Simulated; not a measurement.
**SiB6: single point with PBE**

Crystal: SiB6.

```
Si B
1.0
     4.13000    0.00000    0.00000
     0.00000    4.13000    0.00000
     0.00000    0.00000    4.13000
Si B
1 6
Direct
  0.00000 0.00000 0.00000
  0.50000 0.50000 0.79000
  0.50000 0.50000 0.21000
  0.50000 0.79000 0.50000
  0.79000 0.50000 0.50000
  0.50000 0.21000 0.50000
  0.21000 0.50000 0.50000
```

- Program: an electronic-structure code
- Task: single point
- Functional: PBE
- Potentials or basis: built-in PAW
- Cutoff: 420 eV (not typed: the program's choice for these potentials)
- k mesh: 7 × 7 × 7
- Occupations: gaussian, width 0.02 eV
- Spin: no spin polarisation

| Property | Result |
| --- | --- |
| Pressure | 4.0 GPa |
| Largest force | 2.665 eV/Å |
| Band gap on the k mesh | 0.50 eV, indirect (least direct gap 1.51 eV) |

Forces on the atoms (eV/Å):
```
Si   0.000  0.000  0.000
B    0.000  0.000  2.665
B    0.000  0.000 -2.665
B    0.000  2.665  0.000
B    2.665  0.000  0.000
B    0.000 -2.665  0.000
B   -2.665  0.000  0.000
```

Levels at points of the mesh, in eV from the valence-band top:
```csv
k point,band 8,band 9,band 10,band 11,band 12,band 13,band 14,band 15
"(0.00, 0.00, 0.00)",-3.12,-0.18,-0.18,-0.18,1.50,1.50,1.50,3.68
```

Wall time 0.47 s on 4 threads of Arm Neoverse V2, on a shared host, peak memory 0.33 GiB.

Caveat: odd divisions of the mesh miss points on the zone boundary, where band edges often lie, so the gap on the mesh can be too wide; forces of over 1 eV/Å show positions far from the minimum, so gaps and moduli don't describe the material at rest. A k mesh can miss the band edges.
